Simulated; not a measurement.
The system is Co3Sn2S2.

```xyz
7
Lattice="2.6787 1.5465 4.3758 -2.6787 1.5465 4.3758 0.0000 -3.0931 4.3758" Properties=species:S:1:pos:R:3 pbc="T T T"
Sn    0.0000    0.0000    0.0000
Sn    0.0000    0.0000    6.5637
Co   -1.3393    0.7733    2.1879
Co    1.3393    0.7733    2.1879
Co    0.0000   -1.5465    2.1879
S     0.0000    0.0000    9.4123
S     0.0000    0.0000    3.7151
```

Base run:

- Program: an electronic-structure code
- Functional: PBEsol
- Potentials or basis: built-in PAW
- Cutoff: 420 eV (not typed: the program's choice for these potentials)
- k mesh: 6 × 6 × 6
- Occupations: fermi-dirac, width 0.05 eV
- Spin: no spin polarisation

Its results: band gap on the k mesh none (metal or under the smearing width); pressure -5.6 GPa; largest force 0.749 eV/Å.

Q: The run is repeated on the same cell with these changes: spin from no spin polarisation to collinear spin, random start. What comes out?

A: Band gap on the k mesh none (metal or under the smearing width); pressure -5.4 GPa; net moment 0.93 μB per cell; site moments Sn -0.01, -0.00; Co +0.32; S +0.01 μB; largest force 0.754 eV/Å.

Caveats: the PAW data sets come from PBE, with cores solved anew for the run's functional, which leaves a small shift of forces and pressure; the starting moments weren't kept (some runs).

Of two timed runs behind this (PBEsol single point; inputs of 7 atoms), the shorter needed 3.2 s of wall time and the longer 45 s, on 4 threads of Arm Neoverse V2. Launch command: `dft run input.yaml --threads 4 --pin off --max-ram 11264MiB --backend cpu --events-out ev --progress --plain --runs-dir out`. The hosts were shared, and the program was a development build.
